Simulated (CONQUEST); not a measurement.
C under changes of volume

One of the cells (5.672 Å³/atom); the others are scaled copies at fixed shape and fractional positions:

```xyz
4
Lattice="2.5221 0.0000 0.0000 0.0000 2.5221 0.0000 0.0000 0.0000 3.5667" Properties=species:S:1:pos:R:3 pbc="T T T"
C     0.0000    1.2610    0.8917
C     1.2610    0.0000    2.6751
C     0.0000    0.0000    1.7834
C     1.2610    1.2610    0.0000
```

This isn't the form of C at room conditions, which is graphite.

* Program: CONQUEST 1.3
* Functional: PBEsol
* Potentials or basis: PseudoDojo NC PBEsol, DZP, grid of 24 × 24 × 36 points
* k mesh: 9 × 9 × 6
* Occupations: fermi-dirac, width 0.05 eV
* Spin: no spin polarisation

```tsv
volume (Å³/atom)	energy over the lowest point (meV/atom)	pressure (GPa)	gap on the mesh (eV)
5.332	36.47	34.1	4.34
5.445	16.79	22.0	4.28
5.558	5.00	11.7	4.22
5.672	0.00	2.6	4.17
5.785	1.51	-6.6	4.12
5.899	?	?	?
6.012	21.73	-21.3	4.02
```

**Question.** What does the run at 5.899 Å³/atom give?

**Answer.** Energy over the lowest point 8.96 meV/atom; pressure -14.5 GPa; gap on the mesh 4.07 eV.

Worked out: A Birch-Murnaghan fit of order 3 (a polynomial in V^(-2/3)) to the other rows has its minimum at 5.70 Å³/atom with B0 = V·E''(V) = 446 GPa and B' = 3.6. It gives 8.99 meV/atom at 5.899 Å³/atom, against the run's 8.96, and -dE/dV = -14.4 GPa, against -14.5. A straight line through the other rows of the gap, of slope -2.65 eV per unit of ln V, gives 4.07 eV, against the run's 4.07.

Energies are extrapolated to zero smearing.

Caveats: an odd mesh through Γ misses points on the zone boundary, where band edges often lie; the basis of atomic orbitals isn't converged, which shifts pressures, moduli and gaps; the run breaks the cell's symmetry a little.

Run times: 7 timed runs behind this (PBEsol equation of state) took 64 to 75 s of wall time each (median 74 s), on one thread of AMD EPYC 9R45 (Zen 5). Launch command: `Conquest`. The hosts were shared, so the times are rough.
